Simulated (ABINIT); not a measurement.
BaRuO3:

```
Ba Ru O
1.0
     4.06367    0.00000    0.00000
     0.00000    4.06367    0.00000
     0.00000    0.00000    4.06367
Ba Ru O
1 1 3
Cartesian
  0.0000 0.0000 0.0000
  2.0318 2.0318 2.0318
  0.0000 2.0318 2.0318
  2.0318 0.0000 2.0318
  2.0318 2.0318 0.0000
```

The cell is a database's computed one.

```yaml
Program: ABINIT 10.8.3 (patched build)
Task: relaxation of cell and atoms
Functional: LDA
Potentials_or_basis: PseudoDojo NC SR LDA v0.4.1 standard
Cutoff: 1197 eV
k_mesh: 5 × 5 × 5
Occupations: fermi-dirac, width 0.05 eV
Spin: no spin polarisation
```

At the start: pressure -14.7 GPa; volume 13.42 Å³/atom.

Problem. Where does the relaxation end?

Solution. Over 5 steps the energy falls by 58.0 meV/atom and the volume is 12.25 Å³/atom (-8.8 %); space group Pm-3m (No. 221, to 0.05 Å).

Step by step:
| step | energy change (eV) | largest force (eV/Å) | pressure (GPa) | volume (Å³) |
| --- | --- | --- | --- | --- |
| 1 | 0.0000 | 0.0000 | -14.65 | 67.10 |
| 2 | -0.2131 | 0.0000 | -8.12 | 64.14 |
| 3 | -0.2887 | 0.0000 | 1.04 | 60.91 |
| 4 | -0.2898 | 0.0000 | -0.06 | 61.25 |
| 5 | -0.2898 | 0.0000 | 0.00 | 61.23 |

Final structure:
```cif
data_structure
_symmetry_space_group_name_H-M 'P 1'
_symmetry_Int_Tables_number 1
_cell_length_a 3.9415
_cell_length_b 3.9415
_cell_length_c 3.9415
_cell_angle_alpha 90.000
_cell_angle_beta 90.000
_cell_angle_gamma 90.000
_cell_volume 61.23
loop_
_atom_site_label
_atom_site_type_symbol
_atom_site_fract_x
_atom_site_fract_y
_atom_site_fract_z
_atom_site_occupancy
Ba1 Ba 0.00000 0.00000 0.00000 1
Ru1 Ru 0.50000 0.50000 0.50000 1
O1 O 0.00000 0.50000 0.50000 1
O2 O 0.50000 0.00000 0.50000 1
O3 O 0.50000 0.50000 0.00000 1
```

Caveat: this set's barium file shifts pressures by 1 GPa against other sets; this release of the barium file is off.

Run time: the LDA cell relaxation behind this (5 atoms in its input) needed 5 min on one thread of Intel Xeon 6975P-C (Granite Rapids). Command: `abinit run.abi > log 2>&1`. The host was shared with other jobs.
